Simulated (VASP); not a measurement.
# ScAs (Fm-3m) in VASP: notebook

Aim: see how the results for ScAs move with the level of theory and the settings. Levels: PBE, LDA. Tasks: single point.

All numbers are computed with VASP 6.6.1; they aren't measurements. Logs are shortened: lines on timing, memory, paths and dates and some standing lists are left out, and cuts for length are marked.

## Step 1: The crystal as given

It takes space group Fm-3m (No. 225, cubic). The conventional cell has a = 5.487 Å, b = 5.487 Å, c = 5.487 Å, α = 90.00°, β = 90.00°, γ = 90.00°. Sc (site symmetry m-3m) has 6 As at 2.74 Å as nearest neighbours. As (site symmetry m-3m) is surrounded by 6 Sc at 2.74 Å.

## Step 2: Single point, PBE

INCAR reads:

```
PREC = Accurate ; ENCUT = 520
EDIFF = 1E-6 ; ISMEAR = -1
SIGMA = 0.08 ; LREAL = False
LASPH = True ; NELM = 100
ALGO = Normal ; ISIF = 2
LWAVE = False ; LCHARG = False
GGA = PE ; NBANDS = 15
```

KPOINTS reads:

```
regular mesh
0
Gamma
  10 10 10
```

POSCAR reads:

```
ScAs
1.0
    0.0000000000      2.7435000000      2.7435000000
    2.7435000000      0.0000000000      2.7435000000
    2.7435000000      2.7435000000      0.0000000000
Sc As
1 1
Direct
    0.0000000000      0.0000000000      0.0000000000
    0.5000000000      0.5000000000      0.5000000000
```

Potentials or basis: VASP PAW PBE potentials, release 64 (Sc_sv, As).

Started as:

```sh
$ cat potpaw_PBE.64/Sc_sv/POTCAR potpaw_PBE.64/As/POTCAR > POTCAR
$ mpirun -np 1 vasp_std > vasp.out
```

OUTCAR:

```text
PREC = Accurate
   ENCUT = 520
   EDIFF = 1E-6
   ISMEAR = -1
   LREAL = False
   LASPH = True
   NELM = 100
   ISIF = 2
   GGA = PE

 ion  position               nearest neighbor table
   1  0.000  0.000  0.000-   2 2.74   2 2.74   2 2.74   2 2.74   2 2.74   2 2.74
   2  0.500  0.500  0.500-   1 2.74   1 2.74   1 2.74   1 2.74   1 2.74   1 2.74

  LATTYP: Found a face centered cubic cell.
 ALAT       =     5.4870000000

  Lattice vectors:

 A1 = (   0.0000000000,   2.7435000000,   2.7435000000)
 A2 = (   2.7435000000,   0.0000000000,   2.7435000000)
 A3 = (   2.7435000000,   2.7435000000,   0.0000000000)

Analysis of symmetry for initial positions (statically):
=====================================================================
 Subroutine PRICEL returns:
 Original cell was already a primitive cell.

 Routine SETGRP: Setting up the symmetry group for a
 face centered cubic supercell.

 Subroutine GETGRP returns: Found 48 space group operations
 (whereof 48 operations were pure point group operations)
 out of a pool of 48 trial point group operations.

The static configuration has the point symmetry O_h .

Analysis of symmetry for dynamics (positions and initial velocities):
=====================================================================
 Subroutine PRICEL returns:
 Original cell was already a primitive cell.

 Routine SETGRP: Setting up the symmetry group for a
 face centered cubic supercell.

 Subroutine GETGRP returns: Found 48 space group operations
 (whereof 48 operations were pure point group operations)
 out of a pool of 48 trial point group operations.

The dynamic configuration has the point symmetry O_h .

 Subroutine INISYM returns: Found 48 space group operations
 (whereof 48 operations are pure point group operations),
 and found     1 'primitive' translations

----------------------------------------------------------------------------------------

                                     Primitive cell

  volume of cell :      41.2995

  direct lattice vectors                    reciprocal lattice vectors
     0.000000000  2.743500000  2.743500000    -0.182248952  0.182248952  0.182248952
     2.743500000  0.000000000  2.743500000     0.182248952 -0.182248952  0.182248952
     2.743500000  2.743500000  0.000000000     0.182248952  0.182248952 -0.182248952

  length of vectors
     3.879894908  3.879894908  3.879894908     0.315664445  0.315664445  0.315664445

  position of ions in fractional coordinates (direct lattice)
     0.000000000  0.000000000  0.000000000
     0.500000000  0.500000000  0.500000000

  ion indices of the primitive-cell ions
   primitive index   ion index
                 1           1
                 2           2

----------------------------------------------------------------------------------------

 KPOINTS: regular mesh

Automatic generation of k-mesh.
 Grid dimensions read from file:
 generate k-points for:   10   10   10

 Generating k-lattice:

  Cartesian coordinates                     Fractional coordinates (reciprocal lattice)
    -0.018224895  0.018224895  0.018224895     0.100000000  0.000000000  0.000000000
     0.018224895 -0.018224895  0.018224895     0.000000000  0.100000000  0.000000000
     0.018224895  0.018224895 -0.018224895     0.000000000  0.000000000  0.100000000

  Length of vectors
     0.031566444  0.031566444  0.031566444

  Shift w.r.t. Gamma in fractional coordinates (k-lattice)
     0.000000000  0.000000000  0.000000000

 Subroutine IBZKPT returns following result:
 ===========================================

 Found     47 irreducible k-points:

 Following reciprocal coordinates:
            Coordinates               Weight
  0.000000  0.000000  0.000000      1.000000
  0.100000  0.000000  0.000000      8.000000
  0.200000  0.000000  0.000000      8.000000
  0.300000  0.000000  0.000000      8.000000
  0.400000  0.000000  0.000000      8.000000
  0.500000  0.000000  0.000000      4.000000
[... 16 lines left out ...]
  0.300000  0.300000  0.000000      6.000000
  0.400000  0.300000  0.000000     24.000000
 [... further k-points ...]
   k-points           NKPTS =     47   k-points in BZ     NKDIM =     47   number of bands    NBANDS=     15
   number of dos      NEDOS =    301   number of ions     NIONS =      2
   total plane-waves  NPLWV =  27000
   dimension x,y,z NGX =    30 NGY =   30 NGZ =   30
   dimension x,y,z NGXF=    60 NGYF=   60 NGZF=   60
   ions per type =               1   1
   NGX,Y,Z   is equivalent  to a cutoff of  12.85, 12.85, 12.85 a.u.
   NGXF,Y,Z  is equivalent  to a cutoff of  25.71, 25.71, 25.71 a.u.
 SYSTEM =  unknown system
   PREC   = accura    normal or accurate (medium, high low for compatibility)
   ISTART =      0    job   : 0-new  1-cont  2-samecut
   ICHARG =      2    charge: 1-file 2-atom 10-const
   ISPIN  =      1    spin polarized calculation?
   LNONCOLLINEAR =      F non collinear calculations
   LSORBIT =      F    spin-orbit coupling
   LASPH  =      T    aspherical Exc in radial PAW
   ENCUT  =  520.0 eV  38.22 Ry    6.18 a.u.   7.21  7.21  7.21*2*pi/ulx,y,z
   NELM   =    100;   NELMIN=  2; NELMDL= -5     # of ELM steps
   EDIFF  = 0.1E-05   stopping-criterion for ELM
   LREAL  =      F    real-space projection
   EDIFFG = 0.1E-04   stopping-criterion for IOM
   NSW    =      0    number of steps for IOM
   IBRION =     -1    ionic relax: 0-MD 1-quasi-New 2-CG
   NFREE  =      0    steps in history (QN), initial steepest desc. (CG)
   ISIF   =      2    stress and relaxation
   ISYM   =      2    0-nonsym 1-usesym 2-fastsym
   POTIM  = 0.5000    time-step for ionic-motion
   TEBEG  =    0.0;   TEEND  =   0.0 temperature during run
   PSTRESS=    0.0 pullay stress
   NELECT =      16.0000    total number of electrons
   NUPDOWN=      -1.0000    fix difference up-down
   EMIN   =  10.00;   EMAX   =-10.00  energy-range for DOS
   EFERMI =   0.00;   METHOD = LEGACY
   ISMEAR =    -1;   SIGMA  =   0.08  broadening in eV -4-tet -1-fermi 0-gaus
   EFERMI_NEDOS =   21; number of points for ismear=-14 and -15
   IALGO  =     38    algorithm
   IMIX   =      4    mixing-type and parameters
     AMIX     =   0.40;   BMIX     =  1.00
     AMIX_MAG =   1.60;   BMIX_MAG =  1.00
  volume/ion in A,a.u.               =      20.65       139.35
  Fermi-wavevector in a.u.,A,eV,Ry     =   1.193438  2.255271 19.378700  1.424294
  Thomas-Fermi vector in A             =   2.329452
   LORBIT       =      0    0 simple, 1 ext, 2 COOP (PROOUT), +10 PAW based schemes
   GGA     = PE    functional components
   LHFCALC =     F    Hartree Fock is set to
   AEXX    =    0.0000 exact exchange contribution
   IVDW    =     0    specifies the selected vdW correction
   LEPSILON=     F    determine dielectric tensor
   LRPA    =     F    only Hartree local field effects (RPA)
 non-spin polarized calculation
  energy-cutoff  :      520.00
  volume of cell :       41.30
 maximum number of plane-waves:      1139
 NGX is ok and might be reduce to    30
   NGX = 15   NGY = 15   NGZ = 15

 number of electron      15.9999998 magnetization

 Free energy of the ion-electron system (eV)
  ---------------------------------------------------
  ext. energy  EPLUGINS =         0.00000000
  ---------------------------------------------------
  free energy    TOTEN  =       -13.67081845 eV

  energy without entropy =      -13.66413409  energy(sigma->0) =      -13.66747627

 E-fermi :   4.8639     XC(G=0): -10.3422

 val. band max:        4.7568976244   @ k =   0.3000   0.3000   0.0000
 cond. band min:       4.8883131312   @ k =   0.1000   0.0000   0.0000
 fundamental gap:      0.1314155068
 Fermi energy:         4.8638944211

 k-point     1 :       0.0000    0.0000    0.0000
  band No.  band energies     occupation
      1     -44.7813      2.00000
      2     -23.3807      2.00000
      3     -23.3807      2.00000
      4     -23.3807      2.00000
      5      -6.7603      2.00000
      6       5.7415      0.00003
      7       5.7415      0.00003
      8       5.7415      0.00003
      9       5.8239      0.00001
     10       5.8239      0.00001
     11       5.8239      0.00001
     12       6.2346      0.00000
     13       6.2346      0.00000
     14       9.6917      0.00000
     15      13.8516      0.00000

 k-point     2 :       0.1000    0.0000    0.0000
  band No.  band energies     occupation
      1     -44.7807      2.00000
      2     -23.3894      2.00000
      3     -23.3814      2.00000
      4     -23.3814      2.00000
      5      -6.6427      2.00000
      6       4.5192      1.97344
      7       4.8883      0.84856
      8       4.8883      0.84856
      9       5.9922      0.00000
     10       5.9922      0.00000
     11       6.3517      0.00000
     12       7.1507      0.00000
     13       7.1507      0.00000
     14      10.3789      0.00000
     15      13.7318      0.00000

 k-point     3 :       0.2000    0.0000    0.0000
  band No.  band energies     occupation
      1     -44.7789      2.00000
      2     -23.4119      2.00000
      3     -23.3831      2.00000
      4     -23.3831      2.00000
      5      -6.3088      2.00000
      6       2.9636      2.00000
      7       4.0496      1.99992
      8       4.0496      1.99992
      9       6.2870      0.00000
     10       6.2870      0.00000
     11       6.5898      0.00000
     12       8.3419      0.00000
     13       8.3419      0.00000
     14      11.2502      0.00000
     15      13.6360      0.00000
[... 343 lines left out ...]
 k-point    23 :       0.3000    0.3000    0.0000
  band No.  band energies     occupation
      1     -44.7752      2.00000
      2     -23.4308      2.00000
      3     -23.4004      2.00000
      4     -23.4004      2.00000
      5      -5.7133      2.00000
      6       1.5434      2.00000
      7       4.0461      1.99993
      8       4.0461      1.99993
      9       4.7569      1.58414
     10       6.6425      0.00000
     11       7.8470      0.00000
     12       7.8470      0.00000
     13       8.4549      0.00000
     14      11.0075      0.00000
     15      13.6560      0.00000

 k-point    24 :       0.4000    0.3000    0.0000
  band No.  band energies     occupation
      1     -44.7738      2.00000
      2     -23.4423      2.00000
      3     -23.4059      2.00000
      4     -23.4034      2.00000
      5      -5.4575      2.00000
      6       1.2665      2.00000
      7       3.3389      2.00000
      8       3.8005      2.00000
      9       5.1071      0.09128
     10       6.9659      0.00000
     11       7.7772      0.00000
     12       7.8854      0.00000
     13       8.8063      0.00000
     14      10.2732      0.00000
     15      13.5303      0.00000

 [... further k-points ...]

------------------------ aborting loop because EDIFF is reached ----------------------------------------

  FORCE on cell =-STRESS in cart. coord.  units (eV):
  Direction    XX          YY          ZZ          XY          YZ          ZX
  --------------------------------------------------------------------------------------
  -------------------------------------------------------------------------------------
  Total        0.0155809      0.0155809      0.0155809      0.0000000     -0.0000000      0.0000000
  in kB        0.6044486      0.6044486      0.6044486      0.0000000     -0.0000000      0.0000000
  external PRESSURE =       0.6044486 kB  Pullay stress =       0.0000000 kB

 VOLUME and BASIS-vectors are now :
 -----------------------------------------------------------------------------
  energy-cutoff  :      520.00
  volume of cell :       41.30
      direct lattice vectors                 reciprocal lattice vectors
     0.000000000  2.743500000  2.743500000    -0.182248952  0.182248952  0.182248952
     2.743500000  0.000000000  2.743500000     0.182248952 -0.182248952  0.182248952
     2.743500000  2.743500000  0.000000000     0.182248952  0.182248952 -0.182248952

 POSITION                                       TOTAL-FORCE (eV/Angst)
 -----------------------------------------------------------------------------------
      0.00000      0.00000      0.00000        -0.000000     -0.000000      0.000000
      2.74350      2.74350      2.74350         0.000000      0.000000     -0.000000
 -----------------------------------------------------------------------------------
    total drift:                               -0.000000      0.000000      0.000000

  FREE ENERGIE OF THE ION-ELECTRON SYSTEM (eV)
  ---------------------------------------------------
  free  energy   TOTEN  =       -13.6708184463 eV

  energy  without entropy=      -13.6641340864  energy(sigma->0) =      -13.66747627
```

It took 30 s on 1 thread of AMD EPYC 7R13 (Zen 3), shared host; peak memory 0.15 GiB.

What came out:

```
Free energy            : -13.6708 eV
Pressure               : 0.1 GPa
Band gap on the k mesh : none (metal or under the smearing width)
```

## Step 3: Single point, PBE (volume scaled by 1.03)

INCAR reads:

```
PREC = Accurate ; ENCUT = 520
EDIFF = 1E-6 ; ISMEAR = -1
SIGMA = 0.08 ; LREAL = False
LASPH = True ; NELM = 100
ALGO = Normal ; ISIF = 2
LWAVE = False ; LCHARG = True
GGA = PE ; LELF = True
LVHAR = True ; NBANDS = 15
```

KPOINTS reads:

```
Automatic mesh
0
Gamma
  10 10 10
```

POSCAR reads:

```
ScAs
1.0
    0.0000000000      2.7706651330      2.7706651330
    2.7706651330      0.0000000000      2.7706651330
    2.7706651330      2.7706651330      0.0000000000
Sc As
1 1
Direct
    0.0000000000      0.0000000000      0.0000000000
    0.5000000000      0.5000000000      0.5000000000
```

Potentials or basis: VASP PAW PBE potentials, release 64 (Sc_sv, As).

Started as:

```sh
$ cat potpaw_PBE.64/Sc_sv/POTCAR potpaw_PBE.64/As/POTCAR > POTCAR
$ mpirun -np 1 vasp_std > vasp.out
```

Wall time 30 s (1 thread of AMD EPYC 7R13 (Zen 3), shared host); peak memory 0.15 GiB.

The run converged. Its results:

```
Free energy            : -13.6623 eV
Pressure               : -2.3 GPa
Band gap on the k mesh : none (metal or under the smearing width)
```

Levels at points of the mesh, in eV from the Fermi level:
| k point | band 4 | band 5 | band 6 | band 7 | band 8 | band 9 | band 10 | band 11 | band 12 | band 13 |
| --- | --- | --- | --- | --- | --- | --- | --- | --- | --- | --- |
| (0.00, 0.00, 0.00) | -28.35 | -11.50 | 0.82 | 0.82 | 0.82 | 0.94 | 0.94 | 0.94 | 1.32 | 1.32 |
| (0.50, 0.00, 0.00) | -28.36 | -9.95 | -4.74 | -1.91 | -1.91 | 2.34 | 2.34 | 2.74 | 3.99 | 5.76 |
| (0.50, 0.50, 0.00) | -28.38 | -10.04 | -3.64 | -0.99 | -0.99 | -0.50 | 1.93 | 2.73 | 2.73 | 3.21 |

## Step 4: Single point, LDA

INCAR reads:

```
PREC     = Accurate       # precision mode
ENCUT    = 520            # plane-wave cutoff, eV
EDIFF    = 1E-6           # SCF threshold, eV
ISMEAR   = -1             # smearing method
SIGMA    = 0.08           # smearing width, eV
LREAL    = F              # projectors in reciprocal space
LASPH    = T              # aspherical terms in the spheres
NELM     = 100            # most SCF steps
ALGO     = Normal         # electronic algorithm
ISIF     = 2              # what is computed and relaxed
LWAVE    = F              # write WAVECAR
LCHARG   = F              # write CHGCAR
GGA      = CA             # functional
NBANDS   = 15             # bands
```

KPOINTS is that of step 3.

POSCAR reads:

```
ScAs
1.0
    0.0000000000      2.7435000000      2.7435000000
    2.7435000000      0.0000000000      2.7435000000
    2.7435000000      2.7435000000      0.0000000000
Sc As
1 1
Direct
    0.0000000000      0.0000000000      0.0000000000
    0.5000000000      0.5000000000      0.5000000000
```

Potentials or basis: VASP PAW LDA potentials, release 64 (Sc_sv, As).

Started as:

```sh
$ cat potpaw_LDA.64/Sc_sv/POTCAR potpaw_LDA.64/As/POTCAR > POTCAR
$ mpirun -np 1 vasp_std > vasp.out
```

Wall time 34 s (1 thread of Intel Xeon Platinum 8259CL at 2.50GHz (Skylake/Cascade Lake), shared host); peak memory 0.16 GiB.

It converged, with:

```
Free energy            : -14.9799 eV
Pressure               : -5.9 GPa
Band gap on the k mesh : none (metal or under the smearing width)
```

Levels at points of the mesh, in eV from the Fermi level:
```tsv
k point	band 5	band 6	band 7	band 8	band 9	band 10	band 11	band 12
(0.00, 0.00, 0.00)	-11.59	0.92	0.92	0.92	0.92	0.92	0.92	1.38
(0.50, 0.00, 0.00)	-9.96	-4.81	-1.93	-1.93	2.38	2.38	2.80	4.11
(0.50, 0.50, 0.00)	-10.09	-3.63	-0.92	-0.92	-0.57	2.02	2.79	2.79
```

## Step 5: Summary

```csv
level,potentials or basis,cell,gap on the mesh (eV),pressure (GPa)
PBE,"VASP PAW PBE potentials, release 64 (Sc_sv, As)",as given,none,0.1
PBE,"VASP PAW PBE potentials, release 64 (Sc_sv, As)",volume scaled by 1.03,none,-2.3
LDA,"VASP PAW LDA potentials, release 64 (Sc_sv, As)",as given,none,-5.9
```

Alike in all rows: task single point; no spin polarisation; k mesh 10 × 10 × 10; cutoff (eV) 520; smearing fermi-dirac 0.08 eV.

Total energies depend on the potentials used, so only differences within one code and one set of settings carry meaning.
